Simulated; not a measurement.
# TlI (Pm-3m), elastic constants by finite strains: input and output

Computed with PBEsol, all-electron LAPW, scalar-relativistic; not a measurement.

The cell comes from a PAW relaxation under the same functional.

Command line:

```sh
dft run input.yaml --threads 1 --pin off --max-ram 2560MiB --backend cpu --events-out ev --progress --plain --runs-dir out
```

Input:

```yaml
crystal:
  lattice:
    - [4.13340420957, 0.0, 0.0]
    - [0.0, 4.13340420957, 0.0]
    - [0.0, 0.0, 4.13340420957]
  atoms:
    - { symbol: Tl, position: [0.0, 0.0, 0.0] }
    - { symbol: I, position: [0.5, 0.5, 0.5] }
kpoints:
  mp_grid: { grid: [6, 6, 6] }
scf:
  occupations: { method: fixed }
hamiltonian:
  xc: pbesol
  pseudopotentials: { kind: all_electron, lapw: { basis_error: 0.001 } }
elastic:
  mode: relaxed_ion
  stencil: two_point
  amplitude: 0.003
```

Output:

```
Warning: RAYON_NUM_THREADS=1 ignored (pool sized by the plan → 1); use --threads N
LAPW: plane waves up to 6.169 Å⁻¹, error target 1.0e-3 eV per atom; small_component_spin mean_spin; I in spheres of 1.669 Å, 25 of its electrons in bands, Dirac shells []; Tl in spheres of 1.803 Å, 35 of its electrons in bands, ...
Engine: dft, aarch64-unknown-linux-gnu
Pseudopotentials: kind: all_electron
Pseudopotential: Tl, LAPW, valence charge 35, lapw/all_electron/scalar/gaussian/Tl, Koelling and Harmon's equation, gaussian nucleus
Pseudopotential: I, LAPW, valence charge 25, lapw/all_electron/scalar/gaussian/I, Koelling and Harmon's equation, gaussian nucleus
Functional definition: PBEsol
  exchange = pbesol_x
  correlation = pbesol_c
davidson cushion auto → on  (no smearing: the cushion is to keep the highest requested band from converging to the state above it; pin scf.eigensolver.cushion to override)
Crystal: 2 atoms, lattice volume = 70.619 Å³
Basis set: ecut = 145.0036835627949 eV, 257 PW (Γ), exchange–correlation at level 2
Bands: 36, of which v1, the nominal top of the filled ones, is band 30 counted from 1 (29 counted from 0)
Symmetry: 48 space group operations
Space group: Pm-3m (ITA 221), of the structure as read, at distance tolerance 4.1e-5 Å
k-points: 20 of 216
Non-local potential: Tl, projectors of the file, none
Non-local potential: I, projectors of the file, none
Initial density: superposition of atomic densities (chi_scale 0.1, normalization cell, long waves kept (reshape's long-wave potential 0.00 eV rms))
Initial wavefunctions: plane waves of lowest kinetic energy (no species holds an atomic orbital)
Functional: x = pbesol(κ = 0.804, μ = 0.12345679012345678), c = pbesol(β = 0.046)
iter 1 solved again at ethr=4.44e-4 eV; its pass at ethr=1.00e-1 eV (dr2=2.66e-1 eV) is discarded
SCF iter   1: F=—  HF=-744190.327296 eV  |F-HF|=—  |Δ(HF+E_count)|=         —  Δρ=1.06e-2  dr2=2.66e-1  ethr=4.44e-4  ⟨swp⟩=2.8  Hψ=4464  notcnv=0
[... 93 lines left out ...]
--- Forces (eV/Å), atoms counted from 1 ---
  atom   1  Tl    -0.00000000     0.00000000    -0.00000000
  atom   2  I     -0.00000000     0.00000000    -0.00000000
  max |Σ_I F_I| component: 1.28e-30 eV/Å
--- Stress (GPa, compression-positive) ---
        0.073985       0.000000       0.000000
        0.000000       0.073985       0.000000
        0.000000       0.000000       0.073985
  P = ⅓ Tr σ = 0.0740 GPa (0.740 kbar)
--- Elastic constants: 2 strain directions × 2 members + reference (group order 48) ---
  dense FFT box of the reference and of every strained cell: 18×18×18
  strains applied: 11, 23; error gains: componentwise 1.00 (the most a stress slope's error grows in a printed constant), spectral 1.73 (1 for all six strains in a standard setting)
  C = ∂σ_k/∂η_j (tension-positive GPa; Voigt order 11 22 33 23 13 12):
        40.166     14.960     14.960     -0.000     -0.000     -0.000
        14.960     40.166     14.960     -0.000     -0.000     -0.000
        14.960     14.960     40.166     -0.000     -0.000     -0.000
         0.000      0.000      0.000      8.829     -0.000     -0.000
         0.000      0.000     -0.000      0.000      8.829     -0.000
        -0.000      0.000     -0.000      0.000      0.000      8.829
  reference stress σ⁰ (GPa):     -0.074     -0.074     -0.074      0.000      0.000      0.000
  no Pulay correction (none for the plane-wave cutoff is built on LAPW): the batch's stresses and constants are at fixed plane waves
  C* (energy form; C + prestress term) asymmetry max|C*_kj − C*_jk| = 3.553e-15 GPa — a small one proves nothing (zero by symmetry where the batch's group is 432, −43m or m−3m); a large one is finite-difference/SCF noise where ...
  moduli (Voigt/Reuss/Hill, GPa): K = 23.36/23.36/23.36   G = 10.34/10.03/10.18   E = 26.68   ν = 0.310
  mechanically stable: yes (min eigenvalue of sym C = 8.83 GPa)
  where every solve meets its electron count the energy-path curvature estimates C_jj along a normal strain and C_jj − ¼(σ⁰_aa + σ⁰_bb) along a shear (ab), closely only under elastic.basis: deformed
  strain η (Voigt 11):  stress-route row diagonal C_11 = 40.17 GPa, energy-path curvature d²(F+E_count)/dδ²/Ω₀ = 40.16 GPa
         δ    σ_11 (GPa)             F (eV)   n_scf  n_hpsi   n_pw
    -3.000e-3      -0.1956     -744190.2075841      10   56796    292   relax 0 steps, max|allowed force component| 2.47e-30 eV/Å
     3.000e-3       0.0454     -744190.2077807      10   56794    292   relax 0 steps, max|allowed force component| 2.47e-31 eV/Å
  strain η (Voigt 23):  stress-route row diagonal C_44 = 8.83 GPa, energy-path curvature d²(F+E_count)/dδ²/Ω₀ = 8.87 GPa
         δ    σ_23 (GPa)             F (eV)   n_scf  n_hpsi   n_pw
    -3.000e-3      -0.0265     -744190.2077445       8   62557    292   relax 0 steps, max|allowed force component| 1.97e-31 eV/Å
     3.000e-3       0.0265     -744190.2077445       8   62629    292   relax 0 steps, max|allowed force component| 9.86e-32 eV/Å
```

The calculation finished and met its thresholds.

### Elastic constants

Elastic constants of a crystal by Kohn-Sham DFT: slopes of the stress over finite engineering strains of the given cell, Voigt indices, Cartesian axes as in the input.

| Item | Value |
| --- | --- |
| Pressure at rest | 0.074 GPa |
| Least elastic eigenvalue | 8.83 GPa |
| Elastically stable | yes |

```
index  elastic (GPa)
   11          40.17
   12          14.96
   44           8.83
```

### Elastic moduli

Hill averages of a grain aggregate, Debye temperature from the mean sound speed over directions.

```json
{"Bulk modulus": "23.36 GPa", "Shear modulus": "10.18 GPa", "Young modulus": "26.68 GPa", "Poisson ratio": "0.3097", "Bulk over shear modulus": "2.294", "Elastic anisotropy index": "0.1536", "Least young modulus": "23.52 GPa", "Largest young modulus": "32.05 GPa", "Longitudinal sound speed": "2178 m/s", "Transverse sound speed": "1143 m/s", "Elastic debye temperature": "115.8 K", "Linear compressibility (x, y, z)": "14.27, 14.27, 14.27 1/TPa", "Zener ratio": "0.7006", "Cauchy pressure": "6.13 GPa"}
```

**Strained cells**

Stress of each strained cell less that at rest, tension positive.

```csv
strain component,strain,stress xx (GPa),stress yy (GPa),stress zz (GPa),stress yz (GPa),stress xz (GPa),stress xy (GPa),relaxation steps
xx,-0.003,-0.1216,-0.0453,-0.0453,0,0,0,0
xx,0.003,0.1194,0.0444,0.0444,0,0,0,0
yz,-0.003,-0.0004,-0.0002,-0.0002,-0.0265,0,0,0
yz,0.003,-0.0004,-0.0002,-0.0002,0.0265,0,0,0
```

Keep in mind: no spin-orbit coupling on heavy atoms.

Time and hardware: 57 s on 1 thread of Arm Neoverse V2, with other jobs on the host, peak memory 0.37 GiB.
